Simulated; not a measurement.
**BaAl₂Si₂, one structure, two calculations**

Cell: a measured structure from the Crystallography Open Database (COD), atoms as given.

```cif
data_structure
_symmetry_space_group_name_H-M 'P 1'
_symmetry_Int_Tables_number 1
_cell_length_a 10.0807
_cell_length_b 4.2274
_cell_length_c 10.8742
_cell_angle_alpha 90.000
_cell_angle_beta 90.000
_cell_angle_gamma 90.000
_cell_volume 463.41
loop_
_atom_site_label
_atom_site_type_symbol
_atom_site_fract_x
_atom_site_fract_y
_atom_site_fract_z
_atom_site_occupancy
Ba1 Ba 0.74789 0.25000 0.67450 1
Ba2 Ba 0.75211 0.75000 0.17450 1
Ba3 Ba 0.24789 0.25000 0.82550 1
Ba4 Ba 0.25211 0.75000 0.32550 1
Al5 Al 0.54178 0.25000 0.38114 1
Al6 Al 0.95822 0.75000 0.88114 1
Al7 Al 0.04178 0.25000 0.11886 1
Al8 Al 0.45822 0.75000 0.61886 1
Al9 Al 0.89843 0.75000 0.45227 1
Al10 Al 0.60157 0.25000 0.95227 1
Al11 Al 0.39843 0.75000 0.04773 1
Al12 Al 0.10157 0.25000 0.54773 1
Si13 Si 0.64553 0.75000 0.45889 1
Si14 Si 0.85447 0.25000 0.95889 1
Si15 Si 0.14553 0.75000 0.04111 1
Si16 Si 0.35447 0.25000 0.54111 1
Si17 Si 0.02374 0.75000 0.65611 1
Si18 Si 0.47626 0.25000 0.15611 1
Si19 Si 0.52374 0.75000 0.84389 1
Si20 Si 0.97626 0.25000 0.34389 1
```

Atom numbers follow the list; atoms alike are taken as one site, whose name carries the number of the first.

First run. The numbers come from a DFT calculation (PBE, plane waves and PAW, scalar-relativistic, 420 eV cutoff, Γ-centred 3×7×3 k-points, Fermi–Dirac smearing 0.02 eV).

```tsv
site	atom	V_zz (10²¹ V/m²)	η
Ba	1	-2.90	0.92
Al5	5	-0.93	0.76
Al9	9	-0.55	0.26
Si13	13	0.89	0.36
Si17	17	-0.22	0.56
```

Second run. The same atoms and settings, except that the mesh is 4×8×3 and the Fermi–Dirac smearing is 0.05 eV.

Question: What does the second run give?

Answer: 

```json
{"site": "Ba", "atom": "1", "V_zz": "-2.87", "η": "0.93", "change of V_zz": "+0.03"}
{"site": "Al5", "atom": "5", "V_zz": "-0.93", "η": "0.77", "change of V_zz": "0.00"}
{"site": "Al9", "atom": "9", "V_zz": "-0.54", "η": "0.28", "change of V_zz": "+0.01"}
{"site": "Si13", "atom": "13", "V_zz": "0.85", "η": "0.42", "change of V_zz": "-0.04"}
{"site": "Si17", "atom": "17", "V_zz": "-0.22", "η": "0.29", "change of V_zz": "0.00"}
```

The largest change of V_zz is on Si13, from 0.89 to 0.85. In per cent, |V_zz| changes by -1 on Ba (all sites that start above 2). Where |V_zz| stays above 0.1, η moves most on Si17, from 0.56 to 0.29.

Without spin–orbit coupling (the program notes it for Ba) the gradients can shift by some per cent, and by up to a factor of two, as the program warns. Semilocal functionals make gaps too small and can close them, so the real compound need not be a metal.

Timing: of two timed runs behind this (inputs of 20 atoms), the shorter took 35 s of wall time and the longer 64 s, on one thread of Intel Xeon Platinum 8488C (Sapphire Rapids). Launch command: `dft run input.yaml --threads 1 --pin off --max-ram 2560MiB --backend cpu --events-out ev --progress --plain --runs-dir out`. The hosts were shared, and the program was a development build.
